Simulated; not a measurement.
GeSe (Pnma), random displacements

Computed with DFT PBEsol, scalar-relativistic, plane waves, PAW. Cutoff 420 eV, Γ-centred 4×8×6 k-points, Gaussian smearing of 0.05 eV. No spin polarisation. Energies are free energies at this smearing, counted from the undisturbed cell; pressure is positive in compression.

The starting cell (as given, not relaxed at this level):

```xyz
8
Lattice="10.8330 0.0000 0.0000 0.0000 3.8355 0.0000 0.0000 0.0000 4.3954" Properties=species:S:1:pos:R:3 pbc="T T T"
Ge    4.1056    2.8766    2.6869
Ge    1.3109    0.9589    0.4892
Ge    9.5221    2.8766    3.9062
Ge    6.7274    0.9589    1.7085
Se    1.5870    2.8766    2.1872
Se    3.8295    0.9589    4.3849
Se    7.0035    2.8766    0.0105
Se    9.2460    0.9589    2.2082
```

The cell holds layers and no dispersion correction was added, so their binding is poorly described.

The atoms are displaced (Å, in the unstrained cell):

| atom | ux | uy | uz |
| --- | --- | --- | --- |
| Ge1 | -0.228 | -0.257 | 0.014 |
| Ge2 | 0.077 | 0.034 | -0.147 |
| Ge3 | 0.057 | 0.159 | -0.086 |
| Ge4 | 0.079 | -0.074 | 0.209 |
| Se5 | -0.117 | 0.078 | -0.085 |
| Se6 | 0.083 | -0.075 | 0.029 |
| Se7 | -0.017 | 0.091 | -0.025 |
| Se8 | 0.066 | 0.043 | 0.090 |

Strain (Voigt, engineering shear): (0.0047, -0.0069, -0.0217, 0.0247, 0.0050, 0.0044).

Q: What are the energy change, the stress and the forces?

A: ΔE = 70.7 meV/atom; stress (xx, yy, zz, yz, xz, xy; compression positive) (0.10, 3.82, 2.01, -3.79, -0.09, 0.20) GPa; gap on the mesh 0.47 eV.
```csv
atom,Fx (eV/Å),Fy,Fz
Ge1,0.77,0.99,-0.87
Ge2,-0.07,0.19,-0.06
Ge3,-0.03,-1.10,1.70
Ge4,-0.11,0.18,-0.49
Se5,-0.29,-0.47,0.40
Se6,-0.29,-0.69,0.60
Se7,0.28,-0.20,0.50
Se8,-0.26,1.12,-1.78
```

Cost: 1 run of about 0.61 core-minutes, on AMD EPYC 9R45 (Zen 5) (shared hosts).